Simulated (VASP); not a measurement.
The system is CuPd.

```
Cu Pd
1.0
     2.98800    0.00000    0.00000
     0.00000    2.98800    0.00000
     0.00000    0.00000    2.98800
Cu Pd
1 1
Direct
  0.00000 0.00000 0.00000
  0.50000 0.50000 0.50000
```

| Quantity | Value |
| --- | --- |
| Program | VASP 6.6.1 |
| Task | relaxation of cell and atoms |
| Functional | PBE |
| Potentials or basis | VASP PAW PBE potentials, release 64 (Cu, Pd) |
| Cutoff | 600 eV |
| k mesh | 14 × 14 × 14 |
| Occupations | gaussian, width 0.1 eV |
| Spin | no spin polarisation |

At the start: pressure 4.6 GPa; volume 13.34 Å³/atom.

**Question.** How do energy, volume and symmetry change on relaxing?

**Answer.** Over 5 steps the energy falls by 5.0 meV/atom and the volume is 13.70 Å³/atom (+2.7 %); space group Pm-3m (No. 221, to 0.05 Å).

Step by step:
```tsv
step	energy change (eV)	largest force (eV/Å)	pressure (GPa)	volume (Å³)
1	0.0000	0.0000	4.65	26.68
2	0.0000	0.0000	-3.31	28.20
3	-0.0101	0.0000	0.28	27.38
4	-0.0101	0.0000	-0.30	27.44
5	-0.0101	0.0000	-0.01	27.41
```

Final structure:
```
Cu Pd
1.0
     3.01505    0.00000    0.00000
     0.00000    3.01505    0.00000
     0.00000    0.00000    3.01505
Cu Pd
1 1
Direct
  0.00000 0.00000 0.00000
  0.50000 0.50000 0.50000
```

Run time: the PBE cell relaxation behind this (2 atoms in its input) needed 55 s of wall time on one MPI rank of Intel Xeon 6975P-C (Granite Rapids). Command: `mpirun -np 1 vasp_std > vasp.out`. The host was shared with other jobs.
